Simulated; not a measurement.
**MgTe: how the settings move a relaxation**

How sensitive is a relaxation of MgTe to its settings? A reference run comes first, then one run with altered input.

Method: reference: DFT, LDA, PAW with the program's default frozen-core files, scalar-relativistic; relaxation of cell and atoms.

1 further run of the same task is left out (set aside as unsound or not needed).

## Step 1: The starting structure

Symmetry: F-43m, No. 216, cubic system. Conventional cell: a = 6.464 Å, b = 6.464 Å, c = 6.464 Å, α = 90.00°, β = 90.00°, γ = 90.00°. Mg (site symmetry -43m) is surrounded by 4 Te at 2.80 Å. Around Te (site symmetry -43m) lie 4 Mg at 2.80 Å.

Structure file:

```
CELL_PARAMETERS angstrom
0.00000 3.23200 3.23200
3.23200 0.00000 3.23200
3.23200 3.23200 0.00000
ATOMIC_POSITIONS crystal
Mg 0.00000 0.00000 0.00000
Te 0.25000 0.25000 0.25000
```

## Step 2: Baseline

Contents of input.yaml:

```yaml
crystal:
  lattice:
    - [0.0, 3.2319988239, 3.2319988239]
    - [3.2319988239, 0.0, 3.2319988239]
    - [3.2319988239, 3.2319988239, 0.0]
  atoms:
    - { symbol: Mg, position: [0.0, 0.0, 0.0] }
    - { symbol: Te, position: [0.25, 0.25, 0.25] }
kpoints:
  mp_grid: { grid: [12, 12, 12] }
scf:
  occupations: { method: fermi_dirac, width: 0.08 }
hamiltonian:
  xc: lda
  pseudopotentials: { kind: paw }
relax:
  f_tol: 0.002
  max_steps: 80
  cell: {}
output:
  forces: true
  stress: true
```

The run is started by

```console
$ dft run input.yaml --threads 1 --pin off --max-ram 2560MiB --backend cpu --events-out ev --progress --plain --runs-dir out
```

From the output:

```text
[...]
Basis set: ecut = 420 eV, 1363 PW (Γ)
[...]
k-points: 72 of 1728 (time reversal used)
[...]
SCF iter   1: F=—  HF=-8730.480756 eV  |F-HF|=—  |Δ(HF+E_count)|=         —  Δρ=4.72e-3  dr2=5.93e-3  ethr=1.77e-3  ⟨swp⟩=5.8  Hψ=6634  notcnv=0
preconditioner: auto → none  [insulator: Δε(μ)=2.183 eV  Ē_g=9.071 eV  σ=0.080 eV  W_gap=1.00  n_scr=14 (ndim 8)  ℏωp=12.8 eV  f_vac=0.114  D(μ)=0.00/eV (n_scr^D=0)  ε∞_Penn≈3.0]
SCF iter   2: F=—  HF=-8730.475363 eV  |F-HF|=—  |Δ(HF+E_count)|=   5.39e-3  Δρ=1.99e-3  dr2=1.09e-3  ethr=2.28e-5  ⟨swp⟩=2.0  Hψ=2550  notcnv=0
[...]
relax step   1: F+E_penalty+E_count = -8730.47503950 eV  Δ(F+E_penalty+E_count) = +0.000e0 eV  max|allowed force component| = 9.180e-17 eV/Å  Δτ_max = 0.0000 Å  P = -1.576 GPa  Ω = 67.522 Å³  (6 SCF iters, dr2 threshold 1.00e-7 eV, accepted)
[...]
Basis set: ecut = 420 eV, 1243 PW (Γ)
[...]
relax step   2: F+E_penalty+E_count = -8730.48943509 eV  Δ(F+E_penalty+E_count) = -1.440e-2 eV  max|allowed force component| = 1.959e-17 eV/Å  Δτ_max = 0.0000 Å  P = +0.466 GPa  Ω = 63.823 Å³  energy of the carried Pulay correction = +4.170e-4 eV  (5 SCF iters
[...]
relax step   3: F+E_penalty+E_count = -8730.49041802 eV  Δ(F+E_penalty+E_count) = -9.829e-4 eV  max|allowed force component| = 3.990e-17 eV/Å  Δτ_max = 0.0000 Å  P = -0.033 GPa  Ω = 64.631 Å³  energy of the carried Pulay correction = +3.240e-4 eV  (4 SCF iters
[...]
SCF iter   4: F=—  HF=-8730.490102 eV  |F-HF|=—  |Δ(HF+E_count)|=  8.37e-10  Δρ=8.21e-7  dr2=1.05e-10  ethr=1.15e-11  ⟨swp⟩=2.0  Hψ=1872  notcnv=0
SCF iter   5: F=-8730.490102 eV  HF=-8730.490102 eV  |F-HF|=3.64e-12  |Δ(HF+E_count)|=  5.28e-11  Δρ=5.44e-8  dr2=1.82e-12  ethr=1.00e-12  ⟨swp⟩=6.1  Hψ=5324  notcnv=0
[...]
relax step   4: F+E_penalty+E_count = -8730.49010169 eV  Δ(F+E_penalty+E_count) = +3.163e-4 eV  max|allowed force component| = 5.370e-17 eV/Å  Δτ_max = 0.0000 Å  P = -0.035 GPa  Ω = 64.631 Å³  stress off target by 3.45e-2 GPa  SCF on the basis re-selected at t
[...]
SCF converged after 5 iterations
Free energy (F): -8730.490102 eV
[...]
E sigma→0 (E₀):  -8730.490102 eV
Fermi energy:    5.807398 eV
[...]
  P = ⅓ Tr σ = -0.0345 GPa (-0.345 kbar)
--- Relaxed structure (3 steps of the walk, 3 accepted, 1 SCFs on fresh bases) ---
[...]
```

Run time: 23 s. Hardware: 1 thread of Arm Neoverse V1, shared host; peak memory 0.38 GiB.

## Step 3: Variant: mp_grid.grid [8, 8, 8], occupations.method fixed, n_extra_bands 8, xc rpbe, xc_grid 2

input.yaml: that of step 2 with these lines changed.

```diff
@@ -9,7 +9,8 @@
 kpoints:
-  mp_grid: { grid: [12, 12, 12] }
+  mp_grid: { grid: [8, 8, 8] }
 scf:
-  occupations: { method: fermi_dirac, width: 0.08 }
+  occupations: { method: fixed }
+  n_extra_bands: 8
 hamiltonian:
-  xc: lda
+  xc: rpbe
   pseudopotentials: { kind: paw }
@@ -22 +23,3 @@
   stress: true
+basis:
+  xc_grid: 2
```

The run is started by

```console
$ dft run input.yaml --threads 1 --pin off --max-ram 2560MiB --backend cpu --events-out ev --progress --plain --runs-dir out
```

What it wrote (excerpt; [...] marks lines left out):

```text
scf.n_extra_bands = 8 over 13 filled bands (N_el = 26.0): the run solves 21 bands
[...]
Pseudopotentials: kind: paw
Pseudopotential: Mg, paw, valence charge 10, recommended cutoff 420 eV (normal), Mg.paw
Pseudopotential: Te, paw, valence charge 16, recommended cutoff 420 eV (normal), Te.paw
Functional definition: RPBE
[...]
Crystal: 2 atoms, lattice volume = 67.522 Å³
Basis set: ecut = 420 eV, 1363 PW (Γ), exchange–correlation on 64×64×64 points (8 copies of the dense FFT grid, shifted against one another)
Bands: 21, of which v1, the nominal top of the filled ones, is band 13 counted from 1 (12 counted from 0)
Symmetry: 24 space group operations
Space group: F-43m (ITA 216), of the structure as read, at distance tolerance 4.1e-5 Å
k-points: 29 of 512 (time reversal used)
[...]
SCF iter   1: F=—  HF=-8917.253394 eV  |F-HF|=—  |Δ(HF+E_count)|=         —  Δρ=1.91e-3  dr2=1.11e-3  ethr=1.77e-3  ⟨swp⟩=4.8  Hψ=2558  notcnv=0  defer=169
[...]
relax step   1: F+E_penalty+E_count = -8917.25208749 eV  Δ(F+E_penalty+E_count) = +0.000e0 eV  max|allowed force component| = 6.474e-17 eV/Å  Δτ_max = 0.0000 Å  P = +1.920 GPa  Ω = 67.522 Å³  (6 SCF iters, dr2 threshold 1.00e-7 eV, accepted)
[...]
relax step   3: F+E_penalty+E_count = -8917.27347632 eV  Δ(F+E_penalty+E_count) = -1.141e-3 eV  max|allowed force component| = 4.131e-17 eV/Å  Δτ_max = 0.0000 Å  P = -0.032 GPa  Ω = 71.390 Å³  energy of the carried Pulay correction = -2.915e-4 eV  (4 SCF iters, dr2 threshold 2.00e-7 eV, accepted)
[...]
relax step   4: F+E_penalty+E_count = -8917.27375335 eV  Δ(F+E_penalty+E_count) = -2.770e-4 eV  max|allowed force component| = 2.759e-17 eV/Å  Δτ_max = 0.0000 Å  P = -0.034 GPa  Ω = 71.390 Å³  stress off target by 3.36e-2 GPa  SCF on the basis re-selected at this cell (its energy is not [...]
SCF converged after 6 iterations
Free energy (F): -8917.273753 eV
[...]
E sigma→0 (E₀):  -8917.273753 eV
Fermi energy:    3.886971 eV
[...]
--- Forces (eV/Å), atoms counted from 1 ---
  atom   1  Mg     0.00000000    -0.00000000    -0.00000000
  atom   2  Te    -0.00000000    -0.00000000    -0.00000000
[...]
--- Stress (GPa, compression-positive) ---
       -0.033587      -0.000000      -0.000000
       -0.000000      -0.033587       0.000000
       -0.000000       0.000000      -0.033587
  P = ⅓ Tr σ = -0.0336 GPa (-0.336 kbar)
--- Relaxed structure (3 steps of the walk, 3 accepted, 1 SCFs on fresh bases) ---
  F+E_penalty+E_count = -8917.27375335 eV   max|allowed force component| = 2.759e-17 eV/Å   (the final SCF, on the basis selected at the relaxed cell)
  cell:  # Å, volume = 71.3898 Å³
    - [1.8598107920068903e-33, 3.2925732880340752, 3.2925732880340752]
    - [3.2925732880340752, 3.592237283191391e-33, 3.2925732880340752]
    - [3.2925732880340752, 3.2925732880340752, 3.9234364653296036e-33]
  atoms:
    - { symbol: Mg, position: [-1.7603713225299107e-33, 1.576637221165717e-33, 1.2042032319139728e-33] }
    - { symbol: Te, position: [0.25, 0.25, 0.25] }
```

It took 11 s on 1 thread of Arm Neoverse V1, shared host; peak memory 0.34 GiB.

Total energies don't compare across a change of functional; the final volume goes from 64.63 to 71.39 Å³. The k-point mesh, smearing and numerical grids changed too. Cost: 21 SCF cycles against 20, 11 s against 23 s.

## Step 4: Comparison

```
                                                                                     run     ending   energy change  pressure (GPa)  gap (eV)  force (eV/Å)  cycles  time
                                                                               reference  converged               -             0.0      2.38          0.00      20  23 s
1: mp_grid.grid [8, 8, 8], occupations.method fixed, n_extra_bands 8, xc rpbe, xc_grid 2  converged  not comparable             0.0      2.37          0.00      21  11 s
```

**Reading.** A change of functional puts the total energy on another scale; the final volume goes from 64.63 to 71.39 Å³. The k-point mesh, smearing and numerical grids changed too. Cost: 21 SCF cycles against 20, 11 s against 23 s. The gap of the reference lacks spin-orbit coupling, though the cell holds Te.
